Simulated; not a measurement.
Crystal: EuCo2P2.

```
CELL_PARAMETERS angstrom
-1.89076 1.89076 5.43496
1.89076 -1.89076 5.43496
1.89076 1.89076 -5.43496
ATOMIC_POSITIONS crystal
Eu 0.00000 0.00000 0.00000
Co 0.25000 0.75000 0.50000
Co 0.75000 0.25000 0.50000
P 0.35210 0.35210 0.00000
P 0.64790 0.64790 0.00000
```

The cell is a database's computed one.

- Program: an electronic-structure code
- Task: single point
- Functional: PBEsol
- Potentials or basis: built-in PAW
- Cutoff: 420 eV (not typed: the program's choice for these potentials)
- k mesh: 10 × 10 × 10
- Occupations: fermi-dirac, width 0.05 eV
- Spin: collinear spin, ferromagnetic start
- Starting moments: [7.0, 2.0, 2.0, 0.0, 0.0] μB

On this cell: pressure -4.4 GPa; largest force 0.421 eV/Å; net moment 7.77 μB per cell; site moments Eu +6.67; Co +0.46; P -0.02 μB; band gap on the k mesh none (metal or under the smearing width).

The same run follows on a disturbed copy (atoms moved at random, drawn with an rms of 0.05 Å):

```
Eu Co P
1.0
    -1.89076    1.89076    5.43496
     1.89076   -1.89076    5.43496
     1.89076    1.89076   -5.43496
Eu Co P
1 2 2
Cartesian
  0.0084 0.0092 0.0019
  1.8759 -0.0294 2.7174
  -0.0441 1.8606 2.7287
  0.0368 0.0173 3.8031
  -0.0324 0.0008 7.0373
```

Task: What does the disturbed cell give?

Result: The energy (extrapolated to zero smearing) moves by +9.9 meV/atom; pressure -3.7 GPa; largest force 1.110 eV/Å; net moment 7.80 μB per cell; site moments Eu +6.66; Co +0.46; P -0.02 μB; band gap on the k mesh none (metal or under the smearing width).

Forces on the atoms (eV/Å):
```
Eu  -0.043 -0.027 -0.008
Co   0.386  0.303 -0.123
Co   0.266  0.503 -0.236
P   -0.606 -0.511  0.777
P   -0.003 -0.268 -0.411
```

Stress tensor (GPa, compression positive):
```
-4.40 -0.08 -1.16
-0.08 -4.07 -0.45
-1.16 -0.45 -2.62
```

Caveats: spin-orbit coupling is left out, which moves the levels of the heavy elements; without U or exact exchange the f levels are misplaced, which can close gaps and shift moments and volumes; the PAW data sets come from PBE, with cores solved anew for the run's functional, which leaves a small shift of forces and pressure.

Timing: of two timed runs behind this (PBEsol single point; inputs of 5 atoms), the shorter took 97 s of wall time and the longer 15 min, on 2 threads of AMD EPYC (Zen 3). Launch command: `dft run input.yaml --threads 2 --pin off --max-ram 5632MiB --backend cpu --events-out ev --progress --plain --runs-dir out`. The hosts were shared with other jobs. The program was a development build.
